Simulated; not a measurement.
CsTlO: do energies and stresses tell the same story?

Method: DFT PBE, scalar-relativistic, plane waves, PAW.

Settings: cutoff 420 eV, Γ-centred mesh 8×8×4 on the computed 6-atom cell, Gaussian smearing of 0.02 eV; no spin polarisation.

Relaxed cell: C2/m, a = 14.502 Å, b = 3.877 Å, c = 6.713 Å, α = 90.00°, β = 106.41°, γ = 90.00°, 6 atoms in the primitive cell. Whether it is the stable form of this composition wasn't checked.

Energies at zero smearing and pressures from the stress tensor, at volumes with shape and atoms relaxed:
```
V (Å³/atom) E − E(first) (meV/atom) P (GPa)
     27.458                     0.00    1.916
     28.364                    -8.50    1.121
     29.269                   -12.98    0.494
     30.174                   -14.32    0.005
     31.079                   -13.27   -0.361
     31.985                   -10.58   -0.612
```

Check P = −dE/dV between neighbouring volumes, and get the bulk modulus from the pressures alone.

With 1 eV/Å³ = 160.2 GPa:
```
middle V (Å³/atom)  −ΔE/ΔV (GPa) mean P (GPa)
            27.911         1.505         1.519
            28.816         0.793         0.808
            29.722         0.237         0.250
            30.627        -0.185        -0.178
            31.532        -0.476        -0.487
```

The two differ by 0.015 GPa at most. The mean of two end pressures misses the average over a step by about ΔV² P″/12, up to 0.015 GPa here; with that taken off 0.020 GPa remains. Around V = 30.174 Å³/atom, the two neighbours give B = −V ΔP/ΔV = 30.174 × 0.855 / 1.810 = 14.2 GPa, against B0 = 13.6 GPa from the Birch–Murnaghan fit of the energies.

Spin–orbit coupling is left out, which can shift energies with elements as heavy as these.

Wall times with 6 atoms in the input, where recorded: PBE fixed-volume relaxation (5 runs), 2.2 to 2.7 min each; PBE single point, 2.4 min; PBE cell relaxation, 3.8 min. They ran on one thread of Arm Neoverse V2. Launch command: `dft run input.yaml --threads 1 --pin off --max-ram 2560MiB --backend cpu --events-out ev --progress --plain --runs-dir out`. The times give a sense of scale, and aren't a controlled comparison. The hosts were shared, so the times are rough. The program was a development build.
